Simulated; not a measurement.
# B2W: the effect of functional

Crystal: B2W.

```
W B
1.0
     3.02000    0.00000    0.00000
    -1.51000    2.61540    0.00000
     0.00000    0.00000    3.05000
W B
1 2
Direct
  0.00000 0.00000 0.00000
  0.66667 0.33333 0.50000
  0.33333 0.66667 0.50000
```

Alike in all runs:

* Program: an electronic-structure code
* Task: projected density of states
* Potentials or basis: built-in PAW
* k mesh: 6 × 6 × 5
* Occupations: fermi-dirac, width 0.05 eV
* Spin: no spin polarisation

| functional | cutoff | pressure (GPa) |
| --- | --- | --- |
| LDA | 420 eV (not typed: the program's choice for these potentials) | 21.7 |
| PBEsol | 420 eV (not typed: the program's choice for these potentials) | 29.1 |
| r2SCAN | 500 eV (not typed: the program's choice for these potentials) | 32.1 |
| HSE06 | 420 eV (not typed: the program's choice for these potentials) | 29.4 |
| PBE0 | 420 eV (not typed: the program's choice for these potentials) | 29.2 |
| r2SCAN0 | 500 eV (not typed: the program's choice for these potentials) | ? |

**Question.** What does the run with functional r2SCAN0 give?

**Answer.** Pressure 26.1 GPa.

Caveats: all runs use coarse meshes; the PAW data sets come from PBE, with cores solved anew for the run's functional, which leaves a small shift of forces and pressure; the density of states is complete only up to the lowest level of the last band computed; the pressure on the cell as given is tens of GPa (some runs); the thresholds are loose for stress (some runs).

Cost: 6 timed runs behind this (inputs of 3 atoms) took 1.1 to 17 s of wall time each (median 7.4 s), on 2 threads of Arm Neoverse V1. Launch command: `dft run input.yaml --threads 2 --pin off --max-ram 5632MiB --backend cpu --events-out ev --progress --plain --runs-dir out`. The hosts were shared with other jobs. The program was a development build.
